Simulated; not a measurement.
LaSe:

```
CELL_PARAMETERS angstrom
0.00000 3.03000 3.03000
3.03000 0.00000 3.03000
3.03000 3.03000 0.00000
ATOMIC_POSITIONS crystal
La 0.00000 0.00000 0.00000
Se 0.50000 0.50000 0.50000
```

- Program: an electronic-structure code
- Task: relaxation of cell and atoms
- Functional: revPBE
- Dispersion: D3(BJ)
- Potentials or basis: built-in PAW
- Cutoff: 420 eV (not typed: the program's choice for these potentials)
- k mesh: 8 × 8 × 8
- Occupations: fermi-dirac, width 0.05 eV
- Spin: no spin polarisation

At the start: volume 27.82 Å³/atom.

Problem. Where does the relaxation end?

Solution. It ends after 4 steps and the volume is 27.12 Å³/atom (-2.5 %); space group Fm-3m (No. 225, to 0.05 Å).

Step by step:
```tsv
step	energy change (eV)	largest force (eV/Å)	volume (Å³)
1	0.0000	0.0000	55.64
2	-0.0082	0.0000	54.30
3	-0.0082	0.0000	54.23
4	-0.0082	0.0000	54.23
```

Final structure:
```xyz
2
Lattice="0.0000 3.0043 3.0043 3.0043 0.0000 3.0043 3.0043 3.0043 0.0000" Properties=species:S:1:pos:R:3 pbc="T T T"
La    0.0000    0.0000    0.0000
Se    3.0043    3.0043    3.0043
```

Caveat: the plane-wave basis is chosen anew once the cell has moved, so the energies of steps on either side of that aren't comparable; pairwise dispersion overbinds metals, which lowers pressure and volume; the PAW data sets come from PBE, with cores solved anew for the run's functional, which leaves a small shift of forces and pressure.

Timing: the revPBE+D3(BJ) cell relaxation behind this (2 atoms in its input) took 4.4 s (wall time) on 2 threads of Arm Neoverse V2, with a peak memory of 0.36 GiB. Launch command: `dft run input.yaml --threads 2 --pin off --max-ram 5632MiB --backend cpu --events-out ev --progress --plain --runs-dir out`. The host was shared, and the program was a development build.
